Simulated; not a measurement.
Computed with an electronic-structure code, DFT PBE, scalar-relativistic, plane waves, PAW. All cells share a 420 eV cutoff and Γ-centred k meshes spaced at most about 0.3 Å⁻¹ (2π included). No spin polarisation.

These are static total energies at zero pressure.

Two relaxed structures of La₂S₃:

A.

```
CELL_PARAMETERS angstrom
4.57523 0.00000 0.00000
-2.28761 3.96226 0.00000
0.00000 0.00000 15.30673
ATOMIC_POSITIONS crystal
La 0.33333 0.66667 0.12423
La 0.66667 0.33333 0.62423
La 0.33333 0.66667 0.37577
La 0.66667 0.33333 0.87577
S 0.00000 0.00000 0.25000
S 0.00000 0.00000 0.75000
S 0.33333 0.66667 0.93200
S 0.66667 0.33333 0.43200
S 0.33333 0.66667 0.56800
S 0.66667 0.33333 0.06800
```

B.

```
CELL_PARAMETERS angstrom
4.65161 0.00000 0.00000
-2.32581 4.02841 0.00000
0.00000 0.00000 7.17642
ATOMIC_POSITIONS crystal
La 0.33333 0.66667 0.24038
La 0.66667 0.33333 0.75962
S 0.33333 0.66667 0.64720
S 0.66667 0.33333 0.35280
S 0.00000 0.00000 0.00000
```

Question: Which would you expect to be lower, and how large is the difference?

Answer: B is lower, by 72 meV/atom. A has space group P6_3/mmc (No. 194), 27.7 Å³/atom and a gap of 2.15 eV on its mesh; B has the La2O3 (A sesquioxide) type, space group P-3m1 (No. 164), 26.9 Å³/atom and a gap of 2.25 eV. The denser one is the lower, and pressure would at first widen the difference. In A, La has 4 S at 2.78–2.94 Å and 3 S at 3.27 Å; S on a site of symmetry -6m2 is surrounded by 6 La at 3.27 Å and 6 S at 3.84 Å; around S on a site of symmetry 3m lie 4 La at 2.78–2.94 Å, 3 S at 3.36 Å and 3 S at 3.84 Å. In B, La is surrounded by 4 S at 2.80–2.92 Å and 3 S at 3.19 Å; S on a site of symmetry 3m has 4 La at 2.80–2.92 Å, 3 S at 3.42 Å and 3 S at 3.69 Å; S on a site of symmetry -3m has 6 La at 3.19 Å and 6 S at 3.69 Å. Both come from invented guesses. Shaken at random and relaxed again, B came back. The lowest form computed isn't among them: it has space group Pnma (No. 62), 25.2 Å³/atom, is reached from a Materials Project cell and lies 48 meV/atom below the best shown. Checks on B: no imaginary mode on a 2×2×1 q mesh.

Kohn–Sham gaps at this level usually fall short of measured ones. Cells without such a test can be saddle points. Some types were kept out of the candidates beforehand, so the set may lack a known form.
